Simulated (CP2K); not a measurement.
The system is SbAs.

```
CELL_PARAMETERS angstrom
4.39571 0.00000 0.00000
2.51574 3.60463 0.00000
2.51574 1.31207 3.35736
ATOMIC_POSITIONS crystal
Sb 0.77090 0.77090 0.77090
As 0.22910 0.22910 0.22910
```

The cell is a database's computed one.

Base run:

| Property | Result |
| --- | --- |
| Program | CP2K 2026.2 |
| Functional | PBEsol |
| Potentials or basis | POTENTIAL_UZH Sb GTH-SCAN-q5, As GTH-SCAN-q5; DZVP-MOLOPT-SR-GTH basis |
| Density cutoff | 6123 eV |
| k mesh | 8 × 8 × 8 |
| Occupations | fermi-dirac, width 0.05 eV |
| Spin | no spin polarisation |

Its results: band gap on the k mesh none (metal or under the smearing width); pressure -2.0 GPa; largest force 0.117 eV/Å.

Question: The run is repeated on the same cell with these changes: potentials or basis from POTENTIAL_UZH Sb GTH-SCAN-q5, As GTH-SCAN-q5; DZVP-MOLOPT-SR-GTH basis to GTH_POTENTIALS Sb GTH-BLYP-q5, As GTH-BLYP-q5; DZVP-MOLOPT-SR-GTH basis; potentials from Sb GTH-SCAN-q5 of POTENTIAL_UZH, As GTH-SCAN-q5 of POTENTIAL_UZH to Sb GTH-BLYP-q5 of GTH_POTENTIALS, As GTH-BLYP-q5 of GTH_POTENTIALS. What comes out?

Answer: Band gap on the k mesh none (metal or under the smearing width); pressure 0.0 GPa; largest force 0.325 eV/Å.

Caveats: the potentials were made for another functional, which shifts forces and pressure; the basis of atomic orbitals isn't converged, which shifts pressures, moduli and gaps.

Not every run made on this cell is shown here.

Two timed runs behind this (inputs of 2 atoms) needed 18 s of wall time each, on one thread of Intel Xeon 6975P-C (Granite Rapids). Launch command: `OMP_NUM_THREADS=1 cp2k.psmp -i sbas_charges.inp -o sbas_charges.out`. The hosts were shared with other jobs.
